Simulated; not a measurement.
## ZnCr2Se4, one structure, two calculations

Cell: a computed structure from the Materials Project (it need not be an observed phase), atoms as given.

```cif
data_ZnCr2Se4
_symmetry_space_group_name_H-M 'Fd-3m:1'
_symmetry_Int_Tables_number 227
_cell_length_a 10.5417
_cell_length_b 10.5417
_cell_length_c 10.5417
_cell_angle_alpha 90.000
_cell_angle_beta 90.000
_cell_angle_gamma 90.000
loop_
_atom_site_label
_atom_site_type_symbol
_atom_site_symmetry_multiplicity
_atom_site_Wyckoff_symbol
_atom_site_fract_x
_atom_site_fract_y
_atom_site_fract_z
Zn Zn 8 a 0.5000 0.5000 0.0000
Cr Cr 16 d 0.1250 0.1250 0.6250
Se Se 32 e 0.6346 0.3654 0.1346
```

One atom of each set is listed; the run and its k-mesh use a cell of 14 atoms with edges of 7.45, 7.45, 7.45 Å.

First run. The numbers come from a DFT calculation (PBE, plane waves and PAW, scalar-relativistic, collinear spin, 420 eV cutoff, Γ-centred 5×5×5 k-points, Fermi–Dirac smearing 0.02 eV). Start moments as typed (μB): 3 on each Cr, none on the rest.

| site | V_zz (10²¹ V/m²) | η | m (μB) |
| --- | --- | --- | --- |
| Cr | -1.07 | 0.00 | 2.82 |
| Se | 7.64 | 0.00 | -0.07 |

Second run. The same atoms and settings, except that the mesh is 8×8×8 and the Fermi–Dirac smearing is 0.05 eV.

Task: What does the second run give?

Result: 

```
site   V_zz     η  change of V_zz  m (μB)
  Cr  -1.08  0.00           -0.01    2.82
  Se   7.64  0.00            0.00   -0.07
```

No V_zz moves by more than 0.01. Sites without a gradient aren't listed.

Semilocal functionals can leave a metal where correlation in the d or f shell opens a gap in the real compound, and that would change the values at and beside Cr. All moments are parallel here, as the start or the cell imposes; many such compounds order antiparallel, where fields and spin densities carried over to other atoms largely cancel. The magnetic order is the one that the run reached from its start moments, not necessarily the measured one.

Of two timed runs behind this (inputs of 14 atoms), the shorter needed 12 s of wall time and the longer 35 s, on 4 threads of AMD EPYC 9R45 (Zen 5). Launch command: `dft run input.yaml --threads 4 --pin off --max-ram 10240MiB --backend cpu --events-out ev --progress --plain --runs-dir out`. The hosts were shared, so the times are rough. The program was a development build.
